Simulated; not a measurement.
# LaSb: convergence with k mesh

Input of the first run (k mesh 2 × 2 × 2); the others differ in this setting and in those tied to it:

File input.yaml:

```yaml
crystal:
  lattice:
    - [0.0, 3.245, 3.245]
    - [3.245, 0.0, 3.245]
    - [3.245, 3.245, 0.0]
  atoms:
    - { symbol: La, position: [0.0, 0.0, 0.0] }
    - { symbol: Sb, position: [0.5, 0.5, 0.5] }
hamiltonian:
  xc: r2scan
  pseudopotentials: { kind: nc, accuracy: stringent }
  hubbard: { sites: [{ species: La, l: f, u_eff: 4.0 }] }
kpoints:
  mp_grid: { grid: [2, 2, 2] }
scf:
  occupations: { method: methfessel_paxton, width: 0.1 }
output:
  forces: true
  stress: true
  eigenvalues: true
```

Potentials or basis: PseudoDojo stringent (PBE files).

The run is started by

```sh
$ dft run input.yaml --threads 2 --pin off --max-ram 5632MiB --backend cpu --events-out ev --progress --plain --runs-dir out
```

Hardware: 2 threads of Arm Neoverse V2 (shared host).

Question: The values tried are 2 × 2 × 2, 3 × 3 × 3, 4 × 4 × 4, 5 × 5 × 5, 6 × 6 × 6, 8 × 8 × 8, 10 × 10 × 10, 12 × 12 × 12, loosest first. From which on does the pressure stay within 0.1 GPa of the tightest run that finished?

Answer: From 8 × 8 × 8 on.

| k mesh | energy less the tightest run, at zero smearing (meV/atom) | pressure (GPa) | SCF cycles | CPU time (s) | peak memory (GiB) |
| --- | --- | --- | --- | --- | --- |
| 2 × 2 × 2 | 476.63 | 1.98 | 8 | 7.6 | 1 |
| 3 × 3 × 3 | 104.10 | 1.89 | 9 | 8.7 | 1.1 |
| 4 × 4 × 4 | 20.43 | 1.75 | 8 | 10 | 1.1 |
| 5 × 5 × 5 | 8.98 | 1.77 | 8 | 12 | 1.2 |
| 6 × 6 × 6 | 2.83 | 1.71 | 8 | 17 | 1.3 |
| 8 × 8 × 8 | 0.59 | 1.59 | 7 | 24 | 1.4 |
| 10 × 10 × 10 | -0.15 | 1.61 | 8 | 43 | 1.7 |
| 12 × 12 × 12 | 0.00 | 1.61 | 8 | 61 | 2 |

Against the tightest run, the energy stays within 1 meV/atom from 8 × 8 × 8 on. Meshes of other sizes hit other points, so gaps and Fermi surfaces needn't settle smoothly. The tightest run that finished is the yardstick and may itself not be fully converged.

Caveat, for the tightest run too: the meta-GGA runs on potentials made for a GGA; the magnetic or orbital state may not be the lowest; the potentials were made for another functional, which shifts forces and pressure; U without spin polarisation on a metal has little footing; the U is typed as a test and isn't derived for this compound. The run has no spin-orbit coupling, so splittings on La, Sb are missing.
